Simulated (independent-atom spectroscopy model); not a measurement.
**X-ray fluorescence of Ag₂O**

Material: Ag₂O, density 7.271 g/cm³ (from a cell in the Crystallography Open Database). Simulated primary fluorescence of a thick homogeneous sample (Sherman equation, xraylib cascade cross sections); no secondary enhancement or detector response. Only a fixed set of main lines is modelled (Kα, Kβ; from Sc Lℓ, Lη, Lα, Lβ1-4,6,15, Lγ1-3; from Gd Mα and Mβ, which are rough), and Siegbahn partners within 80 eV are merged at their weighted mean. Lines under 1 keV or 0.3 % are left out.

Conditions: 17.479 keV photons, incidence 45°, take-off 45° from the surface.

```
energy (keV)  assignment  relative intensity  depth (μm)
       2.634       Ag Lℓ                 2.8         1.4
       2.806       Ag Lη                0.98         1.6
       2.984    Ag Lα1,2               100.0         1.9
       3.151      Ag Lβ1                43.8         2.1
       3.223    Ag Lβ3,4                24.9         2.2
       3.256      Ag Lβ6                0.87         2.3
       3.348   Ag Lβ2,15                12.0         2.4
       3.520      Ag Lγ1                 1.7        0.90
       3.747    Ag Lγ2,3                 1.5        0.76
```

The depth is the 1/e sampling depth of each line in this geometry.

No peak is listed for O: its lines are not excited, lie outside the range or fall under the cut.
